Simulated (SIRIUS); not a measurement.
The system is CaS (Oldhamite).

```
CELL_PARAMETERS angstrom
0.00000 2.84300 2.84300
2.84300 0.00000 2.84300
2.84300 2.84300 0.00000
ATOMIC_POSITIONS crystal
Ca 0.00000 0.00000 0.00000
S 0.50000 0.50000 0.50000
```

Base run:

```yaml
Program: SIRIUS 7.12.0
Functional: LDA
Potentials_or_basis: all-electron FP-LAPW
Cutoff: 158 eV
Basis: apw+lo standard
k_mesh: 8 × 8 × 8
Occupations: fermi-dirac, width 0.05 eV
Spin: no spin polarisation
```

Its results: band gap on the k mesh 2.14 eV, indirect (least direct gap 2.97 eV).

Problem. The run is repeated on the same cell with these changes: functional from LDA to PBEsol. What comes out?

Solution. Band gap on the k mesh 2.23 eV, indirect (least direct gap 3.05 eV).

Run times: of two timed runs behind this (inputs of 2 atoms), the shorter took 23 s of wall time and the longer 26 s, on one thread of AMD EPYC 9B45 (Zen 5). The hosts were shared, so the times are rough.
